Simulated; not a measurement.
**CsI in 11 trial structures**

CsI was placed in 11 structures, taken from a database of computed structures, borrowed from other compounds or built from prototypes, and relaxed with PBEsol and then r2SCAN+rVV10, symmetry kept. Energies are static, from a final single point; gaps are the least over its mesh and special points. Computed values for non-magnetic cells; some structures come from databases, others from prototypes and may be hypothetical.

```
                        start   ends in  volume (Å³/atom)  energy, r2SCAN+rVV10 (meV/atom)  gap, r2SCAN+rVV10 (eV)    shaken (PBEsol)
                  4H polytype    P6_3mc             67.49                              162                    4.01       falls 82 meV
database cell Fm-3m (2 atoms)     Fm-3m             56.48                               41                    4.45  returns (8 atoms)
                    CsCl type     Pm-3m             46.65                                0                    4.53  returns (8 atoms)
                     rocksalt     Fm-3m             56.49                               41                    4.45  returns (8 atoms)
                    NiAs type  P6_3/mmc             56.37                               60                    4.39  returns (8 atoms)
                     wurtzite  P6_3/mmc             70.97                              134                    4.16  returns (8 atoms)
            BP type (No. 216)     F-43m             80.10                              221                    4.14  returns (8 atoms)
                   zincblende     F-43m             80.13                              221                    4.14  returns (8 atoms)
                   h-MgO type  P6_3/mmc             70.96                              134                    4.15  returns (8 atoms)
           BeO type (No. 186)  P6_3/mmc             71.00                              134                    4.15  returns (8 atoms)
          FeSi type (No. 198)     Fm-3m             56.48                               41                    4.45  returns (8 atoms)
```
Energies count from the lowest cell; the last column tells what a randomly displaced small cell does when relaxed without symmetry, which tests only the distortions that fit it.

Of the symmetric cells the lowest is the one started from CsCl type, which ends in Pm-3m (No. 221), 41 meV an atom below the next (database cell Fm-3m (2 atoms)). With PBEsol some shaken cells land within 15 meV an atom of the lowest symmetric one. Other structures, not tried here, could lie lower.

The start from rocksalt, FeSi type (No. 198) relaxes into the same structure as database cell Fm-3m (2 atoms). The start from BeO type (No. 186), wurtzite relaxes into the same structure as h-MgO type. The start from BP type (No. 216) relaxes into the same structure as zincblende. The cells shaken are PBEsol's, whose volumes can differ from those tabled by ten per cent. The falls are PBEsol's, in meV an atom on the shaken cell's own mesh; a cell that falls isn't a minimum, and its place in the table may change once it distorts.

The cells in order of energy (the first three):
- CsCl type: Pm-3m, 46.65 Å³ an atom. Cs has 8 I at 3.93 Å; I has 8 Cs at 3.93 Å.
- database cell Fm-3m (2 atoms): Fm-3m, 56.48 Å³ an atom. Cs is surrounded by 6 I at 3.84 Å; I is surrounded by 6 Cs at 3.84 Å.
- NiAs type: P6_3/mmc, 56.37 Å³ an atom. Around Cs lie 6 I at 3.84 Å; around I lie 6 Cs at 3.84 Å.

The lowest symmetric cell:
```
CELL_PARAMETERS angstrom
4.53560 0.00000 0.00000
0.00000 4.53560 0.00000
0.00000 0.00000 4.53560
ATOMIC_POSITIONS crystal
Cs 0.00000 0.00000 0.00000
I 0.50000 0.50000 0.50000
```

Spin-orbit coupling is left out, which matters wherever the heavy atoms make up the band edges.

For some runs the program warns that the potential is rough where the density is thin, which bears on empty states near the vacuum.

Wall time of the runs with 2 to 8 atoms in the input: r2SCAN+rVV10 single point (11 runs), 5.6 to 43 s each; r2SCAN+rVV10 relaxation (11 runs), 15 s to 3.2 min each; PBEsol relaxation (22 runs), 4 s to 10 min each. They ran on 2 to 4 threads of various Arm Neoverse and Intel Xeon processors. Launch command of the longest: `dft run input.yaml --threads 4 --pin off --max-ram 4608MiB --backend cpu --events-out ev --progress --plain --runs-dir out`. This isn't a like-for-like benchmark. The hosts were shared with other jobs. The program was a development build.
